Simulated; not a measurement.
# TiPt: stiffness from a series of strains

```
CELL_PARAMETERS angstrom
3.19200 0.00000 0.00000
0.00000 3.19200 0.00000
0.00000 0.00000 3.19200
ATOMIC_POSITIONS crystal
Ti 0.50000 0.50000 0.50000
Pt 0.00000 0.00000 0.00000
```

Atom numbers follow the list: Ti1, Pt2.

The cell comes from COD entry 1523470, which wasn't checked; take it as a given geometry.

No spin–orbit coupling, which matters for the heavy atoms here.

All numbers below come from DFT, PBEsol, all-electron LAPW, scalar-relativistic.

Settings: a Γ-centred 10×10×10 k mesh, Fermi–Dirac smearing of 0.05 eV, basis error target 0.5 meV/atom, no spin polarisation.

The strain is applied along the Cartesian axes of the cell as listed (the other components stay zero). Fractional coordinates are held (clamped ions).

σ is the change of stress from the unstrained cell, whose pressure is -8.78 GPa (positive in compression); in σ tension is positive, so slopes are stress–strain coefficients at that pressure. In a metal the k mesh adds noise.

Only quantities that a quadratic follows smoothly over the whole series are listed; rougher ones are left out.

```tsv
εxx = εyy	σzz (GPa)	σxx (GPa)
-0.0200	-7.39	-7.01
0.0000	0.00	0.00
0.0100	3.12	3.07
0.0200	6.00	5.81
```

Fit the series and read off the stiffness at zero strain.

Least-squares fits y = p0 + p1 x + p2 x² to the rows give σzz (GPa): p1 = 334, p2 = -1700; σxx (GPa): p1 = 321, p2 = -1500. So 2 C12 = 334 GPa and C11 + C12 = 321 GPa.

One run, at εxx = εyy = -0.0100, is withheld. Predict its row.

The fits give -3.54, -3.35; the run gave -3.46, -3.38.

Run times: 5 timed runs behind this (inputs of 2 atoms) needed 34 to 50 s of wall time each (median 46 s), on one thread of Arm Neoverse V2. Launch command: `dft run input.yaml --threads 1 --pin off --max-ram 3072MiB --backend cpu --events-out ev --progress --plain --runs-dir out`. The hosts were shared, so the times are rough. The program was a development build.
